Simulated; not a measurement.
# Straining AgPt

All numbers below come from DFT PBE, scalar-relativistic, plane waves, PAW. Settings: 420 eV cutoff, 15×15×4 k-mesh, Gaussian smearing of 0.10 eV, no spin polarisation.

Starting point, cell and atoms relaxed:

```
Ag Pt
1.0
     2.81436    0.00000    0.00000
    -1.40718    2.43730    0.00000
     0.00000    0.00000   14.36508
Ag Pt
3 3
Direct
  0.00000 0.00000 0.00000
  0.66667 0.33333 0.33333
  0.33333 0.66667 0.66667
  0.66667 0.33333 0.83333
  0.33333 0.66667 0.16667
  0.00000 0.00000 0.50000
```

Deformation: biaxial strain in the a-b plane, with the length and tilt of c and the atoms relaxed, all within the symmetry that the strain leaves. Energies are extrapolated to zero smearing. On this cell's mesh the reference holds a stress of up to 0.32 GPa.

Spin–orbit coupling is left out, which can shift energies with elements as heavy as these.

```csv
strain (%),ΔE (meV/atom),a (Å),b (Å),c (Å)
-4.5,77.2,2.688,2.688,14.936
-3.0,29.4,2.730,2.730,14.765
-1.5,5.5,2.772,2.772,14.584
+0.0,0.0,2.814,2.814,14.365
+1.5,7.9,2.857,2.857,14.188
+3.0,26.6,2.899,2.899,13.996
+4.5,53.9,2.941,2.941,13.814
```

Problem. What stiffness (1/V) d²E/dε² at zero strain does a cubic fit over all points give?

Solution. A cubic fit gives (1/V) d²E/dε² = 635 GPa at zero strain (twice the biaxial modulus).

Problem. How does the free axis c answer a small strain?

Solution. Between the innermost points its strain is -0.92 times the applied one.

Wall-clock times with 6 atoms in the input, where recorded: PBE single point, 23 s; PBE cell relaxation (6 runs), 61 to 91 s each. They ran on one thread (processor not recorded). This isn't a like-for-like benchmark. The program was a development build.
